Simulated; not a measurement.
# MgTe (P6_3mc): further runs

One crystal, MgTe, is run at these levels: PBE; tasks: phonons, elastic constants.

Everything below comes from runs of the program. Logs are shortened: lines on timing, memory, paths and dates and some standing lists are left out, and cuts for length are marked.

**1. The structure**

The structure is hexagonal, space group P6_3mc (No. 186). Conventional cell: a = 4.520 Å, b = 4.520 Å, c = 7.330 Å, α = 90.00°, β = 90.00°, γ = 120.00°. Around Te (site symmetry 3m) lie 4 Mg at 2.74 to 2.82 Å. Around Mg (site symmetry 3m) lie 4 Te at 2.74 to 2.82 Å.

**2. Phonons, PBE**

Input file input.yaml:

```yaml
crystal:
  lattice:
    - [4.52, 0.0, 0.0]
    - [-2.26, 3.9144348251, 0.0]
    - [0.0, 0.0, 7.33]
  atoms:
    - { symbol: Te, position: [0.6666666667, 0.3333333333, 0.885] }
    - { symbol: Te, position: [0.3333333333, 0.6666666667, 0.385] }
    - { symbol: Mg, position: [0.6666666667, 0.3333333333, 0.5] }
    - { symbol: Mg, position: [0.3333333333, 0.6666666667, 0.0] }
kpoints:
  mp_grid: { grid: [7, 7, 4] }
scf:
  occupations: { method: fermi_dirac, width: 0.05 }
hamiltonian:
  xc: pbe
  pseudopotentials: { kind: all_electron, lapw: { basis_error: 0.002 } }
output: {}
phonons:
  method: fd
  supercell: [1, 1, 1]
```

Potentials or basis: all-electron LAPW, scalar-relativistic.

The run is started by

```console
$ dft run input.yaml --threads 2 --pin off --max-ram 6144MiB --backend cpu --events-out ev --progress --plain --runs-dir out
```

Output:

```text
Warning: RAYON_NUM_THREADS=2 ignored (pool sized by the plan → 2); use --threads N
LAPW: plane waves up to 7.399 Å⁻¹, error target 2.0e-3 eV per atom; small_component_spin mean_spin; Mg in spheres of 1.211 Å, 10 of its electrons in bands, Dirac shells []; Te in spheres of 1.449 Å, 24 of its electrons in bands, Dirac shells [] (how accurate: hamiltonian.pseudopotentials.lapw.basis_error, Limitations)
Engine: dft, aarch64-unknown-linux-gnu
Pseudopotentials: kind: all_electron
Pseudopotential: Te, LAPW, valence charge 24, lapw/all_electron/scalar/gaussian/Te, Koelling and Harmon's equation, gaussian nucleus
Pseudopotential: Mg, LAPW, valence charge 10, lapw/all_electron/scalar/gaussian/Mg, Koelling and Harmon's equation, gaussian nucleus
Functional definition: PBE
  parameter kappa = 0.804
  parameter beta = 0.06672455060314922
  exchange = pbe_x(kappa = kappa, mu = beta*pi^2/3)
  correlation = pbe_c(beta = beta)
Crystal: 4 atoms, lattice volume = 129.691 Å³
Basis set: ecut = 208.602728830725 eV, 881 PW (Γ), exchange–correlation at level 2
Bands: 41, of which v1, the nominal top of the filled ones, is band 34 counted from 1 (33 counted from 0)
Symmetry: 12 space group operations
k-points: 24 of 196 (time reversal used)
Non-local potential: Te, projectors of the file, none
Non-local potential: Mg, projectors of the file, none
Initial density: superposition of atomic densities (chi_scale 0.1, normalization cell, long waves kept (reshape's long-wave potential 0.00 eV rms))
Initial wavefunctions: plane waves of lowest kinetic energy (no species holds an atomic orbital)
Functional: x = pbe(κ = 0.804, μ = 0.2195149727645171), c = pbe(β = 0.06672455060314922)
iter 1 solved again at ethr=2.02e-3 eV; its pass at ethr=1.00e-1 eV (dr2=1.38e0 eV) is discarded
SCF iter   1: F=—  HF=-380675.302790 eV  |F-HF|=—  |Δ(HF+E_count)|=         —  Δρ=2.24e-2  dr2=1.37e0  ethr=2.02e-3  ⟨swp⟩=2.0  Hψ=6469  notcnv=0
preconditioner: auto → Resta (q_TF=auto, 2.450 Å⁻¹)  ε∞=3.0  [insulator: Δε(μ)=2.820 eV  Ē_g=9.305 eV  σ=0.050 eV  W_gap=1.00  n_scr=34 (ndim 8)  ℏωp=13.0 eV  f_vac=0.094  D(μ)=0.00/eV (n_scr^D=0)  ε∞_Penn≈3.0]
SCF iter   2: F=—  HF=-380675.002045 eV  |F-HF|=—  |Δ(HF+E_count)|=   3.01e-1  Δρ=1.25e-2  dr2=4.07e-1  ethr=2.02e-3  ⟨swp⟩=2.0  Hψ=3000  notcnv=0
iter 3 solved again at ethr=4.29e-5 eV; its pass at ethr=5.99e-4 eV (dr2=2.92e-2 eV) is discarded
SCF iter   3: F=—  HF=-380674.951344 eV  |F-HF|=—  |Δ(HF+E_count)|=   5.07e-2  Δρ=3.33e-3  dr2=2.92e-2  ethr=4.29e-5  ⟨swp⟩=2.0  Hψ=5018  notcnv=0
SCF iter   4: F=—  HF=-380674.959994 eV  |F-HF|=—  |Δ(HF+E_count)|=         —  Δρ=6.89e-4  dr2=7.49e-4  ethr=4.29e-5  ⟨swp⟩=2.0  Hψ=2975  notcnv=0
the basis was enlarged: its passes take 83.8 KiB over the memory plan, 2 of 2 planned eigensolver slots
SCF iter   5: F=—  HF=-380674.958716 eV  |F-HF|=—  |Δ(HF+E_count)|=   1.28e-3  Δρ=2.66e-4  dr2=1.79e-4  ethr=1.10e-6  ⟨swp⟩=3.0  Hψ=2984  notcnv=0
SCF iter   6: F=—  HF=-380674.959092 eV  |F-HF|=—  |Δ(HF+E_count)|=   3.77e-4  Δρ=9.31e-5  dr2=2.38e-5  ethr=2.63e-7  ⟨swp⟩=3.0  Hψ=3014  notcnv=0
SCF iter   7: F=—  HF=-380674.959155 eV  |F-HF|=—  |Δ(HF+E_count)|=   6.27e-5  Δρ=2.68e-5  dr2=1.76e-6  ethr=3.49e-8  ⟨swp⟩=3.0  Hψ=3024  notcnv=0
SCF iter   8: F=—  HF=-380674.959160 eV  |F-HF|=—  |Δ(HF+E_count)|=   5.42e-6  Δρ=7.86e-6  dr2=1.04e-7  ethr=2.58e-9  ⟨swp⟩=3.0  Hψ=3025  notcnv=0
SCF iter   9: F=—  HF=-380674.959161 eV  |F-HF|=—  |Δ(HF+E_count)|=   3.99e-7  Δρ=1.96e-6  dr2=7.25e-9  ethr=1.53e-10  ⟨swp⟩=3.0  Hψ=3024  notcnv=0
SCF iter  10: F=—  HF=-380674.959161 eV  |F-HF|=—  |Δ(HF+E_count)|=   1.89e-8  Δρ=7.11e-7  dr2=1.18e-9  ethr=1.07e-11  ⟨swp⟩=3.0  Hψ=3024  notcnv=0
SCF iter  11: F=-380674.959161 eV  HF=-380674.959161 eV  |F-HF|=0.00e0  |Δ(HF+E_count)|=   1.98e-9  Δρ=3.11e-7  dr2=1.84e-10  ethr=4.19e-12 (applied; sched 1.73e-12)  ⟨swp⟩=3.0  Hψ=2932  notcnv=0
SCF 1 converged in 11 iterations: F = -380674.959161 eV  dr2 = 1.84e-10
Symmetry: 2 space group operations
k-points: 60 of 196 (time reversal used)
Initial density: handed on by an earlier stage of this run
Initial wavefunctions: plane waves of lowest kinetic energy (no species holds an atomic orbital; no wavefunctions were taken with the density)
iter 1 solved again at ethr=1.81e-7 eV; its pass at ethr=1.00e-1 eV (dr2=1.23e-4 eV) is discarded
SCF iter   1: F=—  HF=-380674.960257 eV  |F-HF|=—  |Δ(HF+E_count)|=         —  Δρ=1.47e-4  dr2=4.52e-5  ethr=1.81e-7  ⟨swp⟩=6.6  Hψ=21413  notcnv=0
preconditioner: auto → Resta (q_TF=auto, 2.450 Å⁻¹)  ε∞=3.1  [insulator: Δε(μ)=2.562 eV  Ē_g=9.022 eV  σ=0.050 eV  W_gap=1.00  n_scr=34 (ndim 8)  ℏωp=13.0 eV  f_vac=0.161  D(μ)=0.00/eV (n_scr^D=0)  ε∞_Penn≈3.1]
SCF iter   2: F=—  HF=-380674.960257 eV  |F-HF|=—  |Δ(HF+E_count)|=   3.89e-7  Δρ=8.29e-5  dr2=1.33e-5  ethr=6.64e-8  ⟨swp⟩=2.0  Hψ=7080  notcnv=0
SCF iter   3: F=—  HF=-380674.960260 eV  |F-HF|=—  |Δ(HF+E_count)|=   3.41e-6  Δρ=2.37e-5  dr2=1.38e-6  ethr=1.96e-8  ⟨swp⟩=3.0  Hψ=7303  notcnv=0
SCF iter   4: F=—  HF=-380674.960261 eV  |F-HF|=—  |Δ(HF+E_count)|=   4.56e-7  Δρ=6.94e-6  dr2=1.46e-7  ethr=2.03e-9  ⟨swp⟩=3.0  Hψ=7415  notcnv=0
iter 5 solved again at ethr=1.21e-11 eV; its pass at ethr=2.14e-10 eV (dr2=8.21e-9 eV) is discarded
SCF iter   5: F=—  HF=-380674.960261 eV  |F-HF|=—  |Δ(HF+E_count)|=   8.68e-8  Δρ=1.83e-6  dr2=8.21e-9  ethr=1.21e-11  ⟨swp⟩=2.0  Hψ=12507  notcnv=0
SCF iter   6: F=—  HF=-380674.960261 eV  |F-HF|=—  |Δ(HF+E_count)|=   9.60e-9  Δρ=7.18e-7  dr2=1.51e-9  ethr=1.21e-11  ⟨swp⟩=3.0  Hψ=7490  notcnv=0
SCF iter   7: F=-380674.960261 eV  HF=-380674.960261 eV  |F-HF|=5.24e-10  |Δ(HF+E_count)|=  5.82e-11  Δρ=2.23e-7  dr2=1.00e-10  ethr=4.19e-12 (applied; sched 2.23e-12)  ⟨swp⟩=3.0  Hψ=7352  notcnv=0
SCF 2 converged in 7 iterations: F = -380674.960261 eV  dr2 = 1.00e-10
iter 1 solved again at ethr=1.87e-7 eV; its pass at ethr=1.00e-1 eV (dr2=1.27e-4 eV) is discarded
SCF iter   1: F=—  HF=-380674.957559 eV  |F-HF|=—  |Δ(HF+E_count)|=         —  Δρ=1.47e-4  dr2=4.39e-5  ethr=1.87e-7  ⟨swp⟩=6.6  Hψ=21394  notcnv=0
preconditioner: auto → Resta (q_TF=auto, 2.450 Å⁻¹)  ε∞=3.1  [insulator: Δε(μ)=2.553 eV  Ē_g=9.021 eV  σ=0.050 eV  W_gap=1.00  n_scr=34 (ndim 8)  ℏωp=13.0 eV  f_vac=0.161  D(μ)=0.00/eV (n_scr^D=0)  ε∞_Penn≈3.1]
SCF iter   2: F=—  HF=-380674.957559 eV  |F-HF|=—  |Δ(HF+E_count)|=   6.95e-7  Δρ=8.27e-5  dr2=1.31e-5  ethr=6.46e-8  ⟨swp⟩=2.0  Hψ=7080  notcnv=0
SCF iter   3: F=—  HF=-380674.957563 eV  |F-HF|=—  |Δ(HF+E_count)|=   3.48e-6  Δρ=2.33e-5  dr2=1.32e-6  ethr=1.92e-8  ⟨swp⟩=3.0  Hψ=7310  notcnv=0
SCF iter   4: F=—  HF=-380674.957563 eV  |F-HF|=—  |Δ(HF+E_count)|=   4.46e-7  Δρ=6.85e-6  dr2=1.41e-7  ethr=1.95e-9  ⟨swp⟩=3.0  Hψ=7411  notcnv=0
iter 5 solved again at ethr=1.16e-11 eV; its pass at ethr=2.08e-10 eV (dr2=7.87e-9 eV) is discarded
SCF iter   5: F=—  HF=-380674.957563 eV  |F-HF|=—  |Δ(HF+E_count)|=   8.65e-8  Δρ=1.78e-6  dr2=7.87e-9  ethr=1.16e-11  ⟨swp⟩=2.0  Hψ=12507  notcnv=0
SCF iter   6: F=—  HF=-380674.957563 eV  |F-HF|=—  |Δ(HF+E_count)|=   1.03e-8  Δρ=7.00e-7  dr2=1.45e-9  ethr=1.16e-11  ⟨swp⟩=3.0  Hψ=7491  notcnv=0
SCF iter   7: F=-380674.957563 eV  HF=-380674.957563 eV  |F-HF|=0.00e0  |Δ(HF+E_count)|=  5.82e-11  Δρ=2.19e-7  dr2=9.67e-11  ethr=4.19e-12 (applied; sched 2.13e-12)  ⟨swp⟩=3.0  Hψ=7334  notcnv=0
SCF 3 converged in 7 iterations: F = -380674.957563 eV  dr2 = 9.67e-11
iter 1 solved again at ethr=4.24e-7 eV; its pass at ethr=1.00e-1 eV (dr2=2.88e-4 eV) is discarded
SCF iter   1: F=—  HF=-380674.957602 eV  |F-HF|=—  |Δ(HF+E_count)|=         —  Δρ=2.38e-4  dr2=2.07e-4  ethr=4.24e-7  ⟨swp⟩=5.9  Hψ=20979  notcnv=0
preconditioner: auto → Resta (q_TF=auto, 2.450 Å⁻¹)  ε∞=3.1  [insulator: Δε(μ)=2.553 eV  Ē_g=9.021 eV  σ=0.050 eV  W_gap=1.00  n_scr=34 (ndim 8)  ℏωp=13.0 eV  f_vac=0.160  D(μ)=0.00/eV (n_scr^D=0)  ε∞_Penn≈3.1]
SCF iter   2: F=—  HF=-380674.957551 eV  |F-HF|=—  |Δ(HF+E_count)|=   5.05e-5  Δρ=1.19e-4  dr2=3.67e-5  ethr=3.04e-7  ⟨swp⟩=2.0  Hψ=7080  notcnv=0
SCF iter   3: F=—  HF=-380674.957544 eV  |F-HF|=—  |Δ(HF+E_count)|=   7.39e-6  Δρ=4.03e-5  dr2=3.88e-6  ethr=5.40e-8  ⟨swp⟩=2.0  Hψ=7082  notcnv=0
iter 4 solved again at ethr=2.70e-10 eV; its pass at ethr=5.70e-9 eV (dr2=1.84e-7 eV) is discarded
SCF iter   4: F=—  HF=-380674.957544 eV  |F-HF|=—  |Δ(HF+E_count)|=   7.79e-8  Δρ=9.84e-6  dr2=1.83e-7  ethr=2.70e-10  ⟨swp⟩=2.0  Hψ=12132  notcnv=0
SCF iter   5: F=—  HF=-380674.957544 eV  |F-HF|=—  |Δ(HF+E_count)|=   8.15e-8  Δρ=2.66e-6  dr2=1.36e-8  ethr=2.69e-10  ⟨swp⟩=3.0  Hψ=7319  notcnv=0
SCF iter   6: F=—  HF=-380674.957544 eV  |F-HF|=—  |Δ(HF+E_count)|=   1.16e-8  Δρ=8.21e-7  dr2=2.08e-9  ethr=2.00e-11  ⟨swp⟩=3.0  Hψ=7429  notcnv=0
SCF iter   7: F=-380674.957544 eV  HF=-380674.957544 eV  |F-HF|=8.15e-10  |Δ(HF+E_count)|=   1.05e-9  Δρ=3.46e-7  dr2=2.86e-10  ethr=4.22e-12 (applied; sched 3.06e-12)  ⟨swp⟩=3.0  Hψ=7421  notcnv=0
SCF 4 converged in 7 iterations: F = -380674.957544 eV  dr2 = 2.86e-10
iter 1 solved again at ethr=4.20e-7 eV; its pass at ethr=1.00e-1 eV (dr2=2.85e-4 eV) is discarded
SCF iter   1: F=—  HF=-380674.960303 eV  |F-HF|=—  |Δ(HF+E_count)|=         —  Δρ=2.37e-4  dr2=2.06e-4  ethr=4.20e-7  ⟨swp⟩=6.0  Hψ=20991  notcnv=0
preconditioner: auto → Resta (q_TF=auto, 2.450 Å⁻¹)  ε∞=3.1  [insulator: Δε(μ)=2.562 eV  Ē_g=9.021 eV  σ=0.050 eV  W_gap=1.00  n_scr=34 (ndim 8)  ℏωp=13.0 eV  f_vac=0.161  D(μ)=0.00/eV (n_scr^D=0)  ε∞_Penn≈3.1]
SCF iter   2: F=—  HF=-380674.960253 eV  |F-HF|=—  |Δ(HF+E_count)|=   4.99e-5  Δρ=1.19e-4  dr2=3.66e-5  ethr=3.02e-7  ⟨swp⟩=2.0  Hψ=7080  notcnv=0
SCF iter   3: F=—  HF=-380674.960246 eV  |F-HF|=—  |Δ(HF+E_count)|=   7.36e-6  Δρ=4.02e-5  dr2=3.87e-6  ethr=5.38e-8  ⟨swp⟩=2.0  Hψ=7082  notcnv=0
iter 4 solved again at ethr=2.69e-10 eV; its pass at ethr=5.69e-9 eV (dr2=1.83e-7 eV) is discarded
SCF iter   4: F=—  HF=-380674.960246 eV  |F-HF|=—  |Δ(HF+E_count)|=   8.20e-8  Δρ=9.80e-6  dr2=1.81e-7  ethr=2.69e-10  ⟨swp⟩=2.0  Hψ=12137  notcnv=0
SCF iter   5: F=—  HF=-380674.960246 eV  |F-HF|=—  |Δ(HF+E_count)|=   8.02e-8  Δρ=2.65e-6  dr2=1.34e-8  ethr=2.67e-10  ⟨swp⟩=3.0  Hψ=7317  notcnv=0
SCF iter   6: F=—  HF=-380674.960246 eV  |F-HF|=—  |Δ(HF+E_count)|=   1.20e-8  Δρ=8.15e-7  dr2=2.04e-9  ethr=1.97e-11  ⟨swp⟩=3.0  Hψ=7424  notcnv=0
SCF iter   7: F=-380674.960246 eV  HF=-380674.960246 eV  |F-HF|=6.40e-10  |Δ(HF+E_count)|=  6.40e-10  Δρ=3.48e-7  dr2=2.87e-10  ethr=4.19e-12 (applied; sched 3.00e-12)  ⟨swp⟩=3.0  Hψ=7416  notcnv=0
SCF 5 converged in 7 iterations: F = -380674.960246 eV  dr2 = 2.87e-10
SCF converged after 11 iterations
Free energy (F): -380674.959161 eV
Harris-Foulkes:  -380674.959161 eV  (|F-HF|=0.00e0)
Internal energy: -380674.959161 eV  (E = F + TS)
E sigma→0 (E₀):  -380674.959161 eV
Fermi energy:    7.074623 eV
--- Per-component energies (eV) ---
  E_band       = -3099.784252
  E_kinetic    = 401436.315098
  E_xc         = -10480.159226
  E_electrostatic = -771631.115034  (all electrons and nuclei)
  E_smearing   = -0.000000  (= −TS)
  E_closure    = 0.000000  (closes the sum)
  E_atoms      = -380662.250435  (free atoms, spherical and without spin; not in F)
  Σ components = -380674.959161   (vs F -380674.959161, Δ=0.00e0)
  Basis errors (estimates in eV, not in F): energy 8.6e-4 per atom: plane waves 8.0e-4 (4.8e-4 summed), levels above the bands 1.1e-43, relativity 1.2e-8, radial functions 6.6e-5, core shells 1.6e-9; eigenvalues (radial functions only) 1.1e-6; not estimated: angular momenta, meshes, grids; target (lapw.basis_error) 2.0e-3; muffin-tin radii Mg 1.211 Å, Te 1.449 Å
--- Forces (eV/Å), atoms counted from 1 ---
  atom   1  Te     0.00000000    -0.00000000    -0.23363829
  atom   2  Te     0.00000000    -0.00000000    -0.23363829
  atom   3  Mg     0.00000000     0.00000000     0.23363421
  atom   4  Mg     0.00000000    -0.00000000     0.23363421
  max |Σ_I F_I| component: 8.15e-6 eV/Å
--- Band table (eV; the first three rows and the last of 24) ---
  k-point 0: bands = ["-152.0479", "-152.0479", "-102.0886", "-102.0886", "-102.0886", "-102.0886", "-102.0849", "-102.0849", "-69.3612", "-69.3612", "-36.1216", "-36.1214", "-36.1160", "-36.1160", "-36.1160", "-36.1160", "-29.4369", "-29.4369", "-29.4369", "-29.4369", "-29.4309", "-29.4307", "-29.4248", "-29.4248", "-29.4242", "-29.4242", "-4.6794", "-4.0240", "2.3732", "5.1258", "5.1258", "5.6271", "5.6271", "5.7783", "8.3358", "8.6898", "10.9930", "10.9930", "11.4107", "11.9633", "11.9633"]
  k-point 1: bands = ["-152.0479", "-152.0479", "-102.0886", "-102.0886", "-102.0886", "-102.0886", "-102.0849", "-102.0849", "-69.3612", "-69.3612", "-36.1216", "-36.1215", "-36.1161", "-36.1161", "-36.1160", "-36.1160", "-29.4369", "-29.4369", "-29.4369", "-29.4369", "-29.4309", "-29.4308", "-29.4247", "-29.4247", "-29.4243", "-29.4243", "-4.5969", "-4.1367", "2.7313", "4.9501", "5.1927", "5.1927", "5.5464", "5.5464", "8.8540", "9.0347", "11.0214", "11.0214", "11.1766", "11.6733", "11.6733"]
  k-point 2: bands = ["-152.0479", "-152.0479", "-102.0886", "-102.0886", "-102.0886", "-102.0886", "-102.0849", "-102.0849", "-69.3612", "-69.3612", "-36.1215", "-36.1215", "-36.1160", "-36.1160", "-36.1160", "-36.1160", "-29.4369", "-29.4369", "-29.4369", "-29.4369", "-29.4308", "-29.4308", "-29.4245", "-29.4245", "-29.4245", "-29.4245", "-4.3815", "-4.3815", "3.6856", "3.6856", "5.3627", "5.3627", "5.3627", "5.3627", "9.2318", "9.2318", "11.2402", "11.2402", "11.2402", "11.2402", "11.8404"]
  k-point 23: bands = ["-152.0479", "-152.0479", "-102.0886", "-102.0886", "-102.0886", "-102.0886", "-102.0849", "-102.0849", "-69.3612", "-69.3612", "-36.1215", "-36.1215", "-36.1161", "-36.1161", "-36.1161", "-36.1161", "-29.4371", "-29.4371", "-29.4367", "-29.4367", "-29.4304", "-29.4304", "-29.4245", "-29.4245", "-29.4244", "-29.4244", "-3.8814", "-3.8814", "2.5976", "2.5976", "3.7608", "3.7608", "5.0528", "5.0528", "9.6257", "9.6257", "10.9791", "10.9791", "12.0757", "12.0757", "12.6658"]
--- Phonons: 4 displaced members + reference (amplitude 0.01 Å, Σ member SCF iterations 28) ---
  symmetry images taken by strict's conditions (phonons.symmetry_images: auto; settled by no image being taken that strict refuses)
  ASR residual: 8.313e-4 → 0.000e0 eV/Å²; symmetrization residual: 6.941e-4 eV/Å²
  largest component of a force at the reference: 2.3e-1 eV/Å
  ASR residual per site (eV/Å²): 3.44e-4 3.44e-4 8.31e-4 8.31e-4
  Γ frequencies (cm⁻¹): 0.00 0.00 0.00 39.35 39.35 113.47 220.36 249.43 260.39 260.39 264.25 264.25
  density of states and harmonic sums: on the 16×16×9 q-mesh, interpolated from the force constants of a 1×1×1 supercell (no non-analytic term)
  largest difference from the sums on the solved wave vectors: F 4.79e-1 eV, S 7.37e-4 and C_V 2.58e-4 eV/K
  zero-point energy: 0.121940 eV/cell   skipped modes (ω ≤ 0): 3   left out of the sums: 1.09e-4 of the cell's modes: C_V's classical limit lies that fraction below 3 k_B per atom; for a crystal, a wire or a layer, F and S can be off by more, and a phonons.interpolated_qmesh denser along its periods is the remedy for the sampling
```

Wall time 2.7 min (2 threads of Arm Neoverse V1, shared host); peak memory 0.54 GiB.

What came out:

| Item | Value |
| --- | --- |
| Free energy | -380674.9592 eV |
| Largest force | 0.234 eV/Å |
| Band gap on the k mesh | 2.56 eV, direct |
| Highest phonon frequency at Γ, LO-TO splitting left out | 264 cm⁻¹ |

Forces on the atoms (eV/Å):
```
Te   0.000  0.000 -0.234
Te   0.000  0.000 -0.234
Mg   0.000  0.000  0.234
Mg   0.000  0.000  0.234
```

Phonon frequencies in cm⁻¹ (negative: imaginary):
```csv
q point,frequencies
"(0.000, 0.000, 0.000)",0 0 0 39 39 113 220 249 260 260 264 264
```

Caveat: spin-orbit coupling is left out, which moves the levels of the heavy elements.

(Continued in part 2 of 2.)
